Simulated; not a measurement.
## PRu: do energies and stresses tell the same story?

Method: DFT PBE, scalar-relativistic, plane waves, PAW.

Cutoff 420 eV; k points 6×12×6 on the computed 8-atom cell (Γ-centred); Gaussian smearing, width 0.10 eV; no spin polarisation.

Relaxed cell: Pnma, a = 5.552 Å, b = 3.157 Å, c = 6.202 Å, α = 90.00°, β = 90.00°, γ = 90.00°, 8 atoms in the primitive cell. Whether it is the stable form of this composition wasn't checked.

Energies at zero smearing and pressures from the stress tensor, at volumes with shape and atoms relaxed:
| V (Å³/atom) | E − E(first) (meV/atom) | P (GPa) |
| --- | --- | --- |
| 11.958 | 0.00 | 35.69 |
| 12.366 | -75.73 | 24.23 |
| 12.773 | -124.63 | 14.60 |
| 13.181 | -151.02 | 6.58 |
| 13.588 | -158.86 | 0.00 |
| 13.996 | -151.64 | -5.31 |
| 14.404 | -132.34 | -9.56 |
| 14.947 | -92.06 | -13.95 |

Check P = −dE/dV between neighbouring volumes, and get the bulk modulus from the pressures alone.

With 1 eV/Å³ = 160.2 GPa:
```
middle V (Å³/atom)  −ΔE/ΔV (GPa) mean P (GPa)
            12.162        29.766        29.958
            12.569        19.216        19.412
            12.977        10.372        10.587
            13.385         3.082         3.286
            13.792        -2.839        -2.658
            14.200        -7.585        -7.435
            14.676       -11.873       -11.756
```

The two differ by 0.21 GPa at most. The mean of two end pressures misses the average over a step by about ΔV² P″/12, up to 0.15 GPa here; with that taken off 0.09 GPa remains. The stress is the derivative of the free energy, not of the energy at zero smearing, and with free energies 0.01 GPa remains. Around V = 13.588 Å³/atom, the two neighbours give B = −V ΔP/ΔV = 13.588 × 11.89 / 0.815 = 198.1 GPa, against B0 = 195.1 GPa from the Birch–Murnaghan fit of the energies.

Cost: 9 runs of about 30 core-minutes in all, on Intel Xeon (Skylake/Cascade Lake) (shared hosts).